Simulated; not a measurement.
ZrO2: Quadrupolar parameters

The cell is a Materials Project structure (computed, not necessarily an observed phase), atoms as given.

```xyz
12
Lattice="5.2834 0.0000 0.0000 0.0000 5.0747 0.0000 0.0000 0.0000 5.1011" Properties=species:S:1:pos:R:3 pbc="T T T"
Zr    0.1600    3.7225    3.8210
Zr    2.8017    1.3522    3.8210
Zr    5.1235    1.3522    1.2705
Zr    2.4818    3.7225    1.2705
O     1.2145    2.3511    2.5548
O     1.9286    4.7328    3.0918
O     4.5703    0.3418    3.0918
O     3.8562    2.7236    2.5548
O     0.7131    4.7328    0.5413
O     4.0689    2.7236    0.0043
O     3.3548    0.3418    0.5413
O     1.4272    2.3511    0.0043
```

Sites (sets of like atoms) are named by element and the number of their first atom in this list.

All values are calculated (DFT, r2SCAN, plane waves and PAW, scalar-relativistic, 500 eV cutoff, Γ-centred 4×4×4 k-points, Fermi–Dirac smearing 0.02 eV), not measured.

V_zz is the principal component of the electric field gradient with the largest magnitude, η = (V_xx − V_yy)/V_zz and C_Q = eQV_zz/h. Directions are in the Cartesian axes of the cell vectors above, for the atom listed; none is given where the gradient is under 0.02 or η is above 0.95.

Problem. What field gradients does the calculation give at each kind of site?

Solution. 

| site | first atom | first shell | V_zz (10²¹ V/m²) | η | direction of V_zz (x, y, z) |
| --- | --- | --- | --- | --- | --- |
| Zr | 1 | 7 O at 2.04–2.27 Å | -4.11 | 0.86 | 0.09 0.94 -0.32 |
| O5 | 5 | 4 Zr at 2.13–2.27 Å | 2.12 | 0.14 | -0.67 0.71 -0.21 |
| O6 | 6 | 3 Zr at 2.04–2.16 Å; also 1 Zr at 3.25 Å | -2.57 | 0.63 | 0.70 -0.68 0.23 |

Without spin–orbit coupling (the program notes it for Zr) the gradients can shift by some per cent, and by up to a factor of two, as the program warns.

Hardware: 1 thread of Arm Neoverse V1 (aarch64; 8 cores open to the job, memory cap 2.5 GiB, no GPU), a shared host with a load of 0.6 a core. Wall time 62 s, CPU time 62 s, peak memory 0.67 GiB.
